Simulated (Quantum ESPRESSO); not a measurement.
SrMg3 under changes of volume

One of the cells (29.876 Å³/atom); the others are scaled copies at fixed shape and fractional positions:

```
Sr Mg
1.0
     3.48191    0.00000    0.00000
     0.00000    5.44484    0.00000
     0.00000    0.00000    6.30342
Sr Mg
1 3
Direct
  0.50000 0.00000 0.16174
  0.50000 0.50000 0.80855
  0.00000 0.50000 0.37338
  0.00000 0.00000 0.65633
```

The cell comes from a database or a generator and needn't be the stable form of this composition.

| Property | Result |
| --- | --- |
| Program | Quantum ESPRESSO 7.5 |
| Functional | PBE |
| Potentials or basis | SSSP 1.3 efficiency PBE |
| Cutoff | 748 eV |
| Density cutoff | 5987 eV |
| k mesh | 8 × 5 × 4 |
| Occupations | fermi-dirac, width 0.05 eV |
| Spin | no spin polarisation |

```csv
volume (Å³/atom),energy over the lowest point (meV/atom),pressure (GPa),largest force (eV/Å)
28.083,9.35,1.7,0.100
28.681,4.12,1.1,0.106
29.278,1.07,0.5,0.113
29.876,0.00,0.0,0.119
30.473,0.72,-0.4,0.124
31.071,?,?,?
31.668,6.89,-1.2,0.133
```

What does the run at 31.071 Å³/atom give?

Energy over the lowest point 3.07 meV/atom; pressure -0.8 GPa; largest force 0.129 eV/Å.

Worked out: A Birch-Murnaghan fit of order 3 (a polynomial in V^(-2/3)) to the other rows has its minimum at 29.93 Å³/atom with B0 = V·E''(V) = 24 GPa and B' = 3.9 at fixed shape and positions, which overstates the stiffness. It gives 3.07 meV/atom at 31.071 Å³/atom, against the run's 3.07, and -dE/dV = -0.8 GPa, against -0.8.

Energies are extrapolated to zero smearing.

Time and hardware: 7 timed runs behind this (PBE single point; inputs of 4 atoms) needed 32 to 36 s of wall time each (median 34 s), on one thread of AMD EPYC 9R45 (Zen 5). Launch command: `OMP_NUM_THREADS=1 pw.x -in pw.in > pw.out`. The hosts were shared, so the times are rough.
